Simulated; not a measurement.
## NbRh under changes of volume

One of the cells (15.383 Å³/atom); the others are scaled copies at fixed shape and fractional positions:

```
Rh Nb
1.0
     2.84200    0.00000    0.00000
     0.00000    2.84200    0.00000
     0.00000    0.00000    3.80900
Rh Nb
1 1
Direct
  0.50000 0.50000 0.50000
  0.00000 0.00000 0.00000
```

* Program: an electronic-structure code
* Functional: PBEsol
* Potentials or basis: built-in PAW
* Cutoff: 420 eV (not typed: the program's choice for these potentials)
* k mesh: 9 × 9 × 7
* Occupations: fermi-dirac, width 0.05 eV
* Spin: no spin polarisation

```csv
volume (Å³/atom),energy over the lowest point (meV/atom),pressure (GPa)
14.460,39.88,15.9
14.767,15.56,9.6
15.075,?,?
15.383,0.00,-1.0
15.690,6.54,-5.6
15.998,21.31,-9.6
16.306,43.46,-13.2
```

**Question.** What does the run at 15.075 Å³/atom give?

**Answer.** Energy over the lowest point 2.66 meV/atom; pressure 4.0 GPa.

Worked out: A Birch-Murnaghan fit of order 3 (a polynomial in V^(-2/3)) to the other rows has its minimum at 15.31 Å³/atom with B0 = V·E''(V) = 244 GPa and B' = 4.5 at fixed shape and positions, which overstates the stiffness. It gives 2.64 meV/atom at 15.075 Å³/atom, against the run's 2.66, and -dE/dV = 3.9 GPa, against 4.0.

Energies are extrapolated to zero smearing.

Caveats: the PAW data sets come from PBE, with cores solved anew for the run's functional, which leaves a small shift of forces and pressure.

Run times: 7 timed runs behind this (PBEsol single point; inputs of 2 atoms) needed 2.7 to 5.5 s of wall time each (median 5.3 s), on one thread of Intel Xeon at 2.3 GHz. Launch command: `dft run input.yaml --threads 1 --pin off --max-ram 3584MiB --backend cpu --events-out ev --progress --plain --runs-dir out`. The hosts were shared, and the program was a development build.
